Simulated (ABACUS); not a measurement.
# Ir (Fm-3m) in ABACUS: notebook, part 2 of 2

ABACUS 3.10.1. The steps go on from the part before.

## Step 3: Equation of state, HLE16, 13.22 Å³/atom (volume scaled by 0.94)

Contents of run_abacus.py:

```python
"""ABACUS run from a structure file: ASE reads it, the script writes STRU, KPT and INPUT."""
import re
import subprocess
import spglib
from ase import Atoms
from ase.io import read
from ase.units import Bohr

atoms = read("Ir.cif")
cell, frac, numbers = spglib.standardize_cell((atoms.cell[:], atoms.get_scaled_positions(), atoms.numbers), to_primitive=True, symprec=1e-4)
atoms = Atoms(numbers=numbers, cell=cell, scaled_positions=frac, pbc=True)  # the primitive cell
atoms = atoms[(-atoms.numbers).argsort(kind="stable")]  # ABACUS lists atoms element by element
pseudo = {'Ir': 'Ir_ONCV_PBE-1.2.upf'}
orbital = {}
magmoms = None
kmesh = [10, 10, 10]
params = {
    'suffix': 'Ir',
    'calculation': 'scf',
    'basis_type': 'pw',
    'pseudo_dir': './',
    'symmetry': 1,
    'dft_functional': 'GGA_XC_HLE16',
    'ecutwfc': 68,
    'pseudo_rcut': 7,
    'nspin': 1,
    'nbands': 13,
    'ks_solver': 'dav',
    'smearing_method': 'fd',
    'smearing_sigma': 0.00367493,
    'scf_thr': 1e-08,
    'scf_nmax': 100,
    'mixing_type': 'broyden',
    'mixing_beta': 0.7,
    'cal_force': 1,
    'cal_stress': 1,
    'kpar': 4,
}

symbols = atoms.get_chemical_symbols()
elements = list(dict.fromkeys(symbols))
lines = ["ATOMIC_SPECIES"] + [f"{e} {atoms.get_masses()[symbols.index(e)]:.4f} {pseudo[e]}" for e in elements]
if orbital:
    lines += ["", "NUMERICAL_ORBITAL"] + [orbital[e] for e in elements]
lines += ["", "LATTICE_CONSTANT", f"{1 / Bohr:.10f}", "", "LATTICE_VECTORS"]
lines += [" ".join(f"{x:.10f}" for x in v) for v in atoms.cell]
lines += ["", "ATOMIC_POSITIONS", "Direct"]
for e in elements:
    lines += ["", e, "0.0", str(symbols.count(e))]
    for i, p in enumerate(atoms.get_scaled_positions(wrap=False)):
        if symbols[i] == e:
            mag = "" if magmoms is None else " mag " + " ".join(str(x) for x in (magmoms[i] if isinstance(magmoms[i], list) else [magmoms[i]]))
            lines.append(" ".join(f"{x:.10f}" for x in p) + " 1 1 1" + mag)
open("STRU", "w").write("\n".join(lines) + "\n")
open("KPT", "w").write("K_POINTS\n0\nGamma\n%d %d %d 0 0 0\n" % tuple(kmesh))
open("INPUT", "w").write("INPUT_PARAMETERS\n" + "".join(f"{k:<20s}{v}\n" for k, v in params.items()))

done = subprocess.run(['mpirun', '-np', '4', 'abacus'])
if done.returncode:
    raise SystemExit(done.returncode)
log = open("OUT.Ir/running_scf.log").read()
print("final energy (eV):", re.findall(r"FINAL_ETOT_IS (\S+)", log))
```

Contents of Ir.cif:

```cif
data_Ir
_cell_length_a 3.75299030
_cell_length_b 3.75299030
_cell_length_c 3.75299030
_cell_angle_alpha 90.00000000
_cell_angle_beta 90.00000000
_cell_angle_gamma 90.00000000
_space_group_name_H-M_alt 'Fm-3m'
_space_group_name_Hall '-F 4 2 3'
_space_group_IT_number 225
loop_
_space_group_symop_operation_xyz
'x,y,z'
'-x,-y,-z'
'-y,x,z'
'y,-x,-z'
'-x,-y,z'
'x,y,-z'
'y,-x,z'
'-y,x,-z'
'x,-y,-z'
'-x,y,z'
'-y,-x,-z'
'y,x,z'
'-x,y,-z'
'x,-y,z'
'y,x,-z'
'-y,-x,z'
'z,x,y'
'-z,-x,-y'
'z,-y,x'
'-z,y,-x'
'z,-x,-y'
'-z,x,y'
'z,y,-x'
'-z,-y,x'
'-z,x,-y'
'z,-x,y'
'-z,-y,-x'
'z,y,x'
'-z,-x,y'
'z,x,-y'
'-z,y,x'
'z,-y,-x'
'y,z,x'
'-y,-z,-x'
'x,z,-y'
'-x,-z,y'
'-y,z,-x'
'y,-z,x'
'-x,z,y'
'x,-z,-y'
'-y,-z,x'
'y,z,-x'
'-x,-z,-y'
'x,z,y'
'y,-z,-x'
'-y,z,x'
'x,-z,y'
'-x,z,-y'
'x,y+1/2,z+1/2'
'-x,-y+1/2,-z+1/2'
'-y,x+1/2,z+1/2'
[... 62 lines left out ...]
'-z+1/2,-x,-y+1/2'
'z+1/2,-y,x+1/2'
'-z+1/2,y,-x+1/2'
'z+1/2,-x,-y+1/2'
'-z+1/2,x,y+1/2'
'z+1/2,y,-x+1/2'
'-z+1/2,-y,x+1/2'
'-z+1/2,x,-y+1/2'
'z+1/2,-x,y+1/2'
'-z+1/2,-y,-x+1/2'
'z+1/2,y,x+1/2'
'-z+1/2,-x,y+1/2'
'z+1/2,x,-y+1/2'
'-z+1/2,y,x+1/2'
'z+1/2,-y,-x+1/2'
'y+1/2,z,x+1/2'
'-y+1/2,-z,-x+1/2'
'x+1/2,z,-y+1/2'
'-x+1/2,-z,y+1/2'
'-y+1/2,z,-x+1/2'
'y+1/2,-z,x+1/2'
'-x+1/2,z,y+1/2'
'x+1/2,-z,-y+1/2'
'-y+1/2,-z,x+1/2'
'y+1/2,z,-x+1/2'
'-x+1/2,-z,-y+1/2'
'x+1/2,z,y+1/2'
'y+1/2,-z,-x+1/2'
'-y+1/2,z,x+1/2'
'x+1/2,-z,y+1/2'
'-x+1/2,z,-y+1/2'
'x+1/2,y+1/2,z'
'-x+1/2,-y+1/2,-z'
'-y+1/2,x+1/2,z'
'y+1/2,-x+1/2,-z'
'-x+1/2,-y+1/2,z'
'x+1/2,y+1/2,-z'
'y+1/2,-x+1/2,z'
'-y+1/2,x+1/2,-z'
'x+1/2,-y+1/2,-z'
'-x+1/2,y+1/2,z'
'-y+1/2,-x+1/2,-z'
'y+1/2,x+1/2,z'
'-x+1/2,y+1/2,-z'
'x+1/2,-y+1/2,z'
'y+1/2,x+1/2,-z'
'-y+1/2,-x+1/2,z'
'z+1/2,x+1/2,y'
'-z+1/2,-x+1/2,-y'
'z+1/2,-y+1/2,x'
'-z+1/2,y+1/2,-x'
'z+1/2,-x+1/2,-y'
'-z+1/2,x+1/2,y'
'z+1/2,y+1/2,-x'
'-z+1/2,-y+1/2,x'
'-z+1/2,x+1/2,-y'
'z+1/2,-x+1/2,y'
'-z+1/2,-y+1/2,-x'
'z+1/2,y+1/2,x'
'-z+1/2,-x+1/2,y'
'z+1/2,x+1/2,-y'
'-z+1/2,y+1/2,x'
'z+1/2,-y+1/2,-x'
'y+1/2,z+1/2,x'
'-y+1/2,-z+1/2,-x'
'x+1/2,z+1/2,-y'
'-x+1/2,-z+1/2,y'
'-y+1/2,z+1/2,-x'
'y+1/2,-z+1/2,x'
'-x+1/2,z+1/2,y'
'x+1/2,-z+1/2,-y'
'-y+1/2,-z+1/2,x'
'y+1/2,z+1/2,-x'
'-x+1/2,-z+1/2,-y'
'x+1/2,z+1/2,y'
'y+1/2,-z+1/2,-x'
'-y+1/2,z+1/2,x'
'x+1/2,-z+1/2,y'
'-x+1/2,z+1/2,-y'
loop_
_atom_site_label
_atom_site_type_symbol
_atom_site_symmetry_multiplicity
_atom_site_Wyckoff_symbol
_atom_site_fract_x
_atom_site_fract_y
_atom_site_fract_z
_atom_site_occupancy
Ir1 Ir 4 a 0.0000000000 0.0000000000 0.0000000000 1
```

Potentials or basis: SG15 ONCV 1.2 PBE, plane waves.

On the command line:

```
$ OMP_NUM_THREADS=1 python run_abacus.py > log
```

Hardware: 4 MPI ranks of Intel Xeon Platinum 8488C (Sapphire Rapids), shared host.

It converged, with:

```yaml
Free_energy: -2958.5323 eV
Pressure: -39.1 GPa
Band_gap_on_the_k_mesh: none (metal or under the smearing width)
```

Caveat: the potentials were made for a functional far from this one; the potentials were made for another functional, which shifts forces and pressure.

## Step 4: Equation of state, HLE16, 13.78 Å³/atom (volume scaled by 0.98)

run_abacus.py is that of step 3.

Changes to Ir.cif since step 3:

```diff
@@ -1,5 +1,5 @@
 data_Ir
-_cell_length_a 3.75299030
-_cell_length_b 3.75299030
-_cell_length_c 3.75299030
+_cell_length_a 3.80548647
+_cell_length_b 3.80548647
+_cell_length_c 3.80548647
 _cell_angle_alpha 90.00000000
```

On the command line:

```
$ OMP_NUM_THREADS=1 python run_abacus.py > log
```

Hardware: 4 MPI ranks of Intel Xeon Platinum 8488C (Sapphire Rapids), shared host.

Results (log left out):

* Free energy: -2958.3747 eV
* Pressure: -50.2 GPa
* Band gap on the k mesh: none (metal or under the smearing width)

Caveat: the potentials were made for a functional far from this one; the potentials were made for another functional, which shifts forces and pressure.

## Step 5: Equation of state, HLE16, 14.34 Å³/atom (volume scaled by 1.02)

run_abacus.py is that of step 4.

Changes to Ir.cif since step 4:

```diff
@@ -1,5 +1,5 @@
 data_Ir
-_cell_length_a 3.80548647
-_cell_length_b 3.80548647
-_cell_length_c 3.80548647
+_cell_length_a 3.85657292
+_cell_length_b 3.85657292
+_cell_length_c 3.85657292
 _cell_angle_alpha 90.00000000
```

On the command line:

```
$ OMP_NUM_THREADS=1 python run_abacus.py > log
```

It converged, with:

| Item | Value |
| --- | --- |
| Free energy | -2958.1840 eV |
| Pressure | -58.2 GPa |
| Band gap on the k mesh | none (metal or under the smearing width) |

Caveat: the potentials were made for a functional far from this one; the potentials were made for another functional, which shifts forces and pressure.

## Step 6: Equation of state, HLE16, 14.90 Å³/atom (volume scaled by 1.06)

run_abacus.py is that of step 5.

Changes to Ir.cif since step 5:

```diff
@@ -1,5 +1,5 @@
 data_Ir
-_cell_length_a 3.85657292
-_cell_length_b 3.85657292
-_cell_length_c 3.85657292
+_cell_length_a 3.90634065
+_cell_length_b 3.90634065
+_cell_length_c 3.90634065
 _cell_angle_alpha 90.00000000
```

Potentials or basis: SG15 ONCV 1.2 PBE, plane waves.

On the command line:

```
$ OMP_NUM_THREADS=1 python run_abacus.py > log
```

Hardware: 4 MPI ranks of Intel Xeon Platinum 8488C (Sapphire Rapids), shared host.

Results (log left out):

```
Free energy            : -2957.9695 eV
Pressure               : -63.8 GPa
Band gap on the k mesh : none (metal or under the smearing width)
```

Caveat: the potentials were made for a functional far from this one; the potentials were made for another functional, which shifts forces and pressure.

## Step 7: Equation of state, HLE16

Potentials or basis: SG15 ONCV 1.2 PBE, plane waves.

This step only gathers the single runs of the series.

Results:

- Equilibrium volume: 12.01 Å³/atom (rough: see the caveat)
- Bulk modulus: 531 GPa (rough)

Energy against volume, from the lowest point:
| volume (Å³/atom) | energy (meV/atom) |
| --- | --- |
| 13.215 | 0.00 |
| 13.778 | 157.56 |
| 14.340 | 348.32 |
| 14.902 | 562.75 |

Caveat: the potentials were made for a functional far from this one; the minimum lies near or beyond the end of the volumes run; the potentials were made for another functional, which shifts forces and pressure.
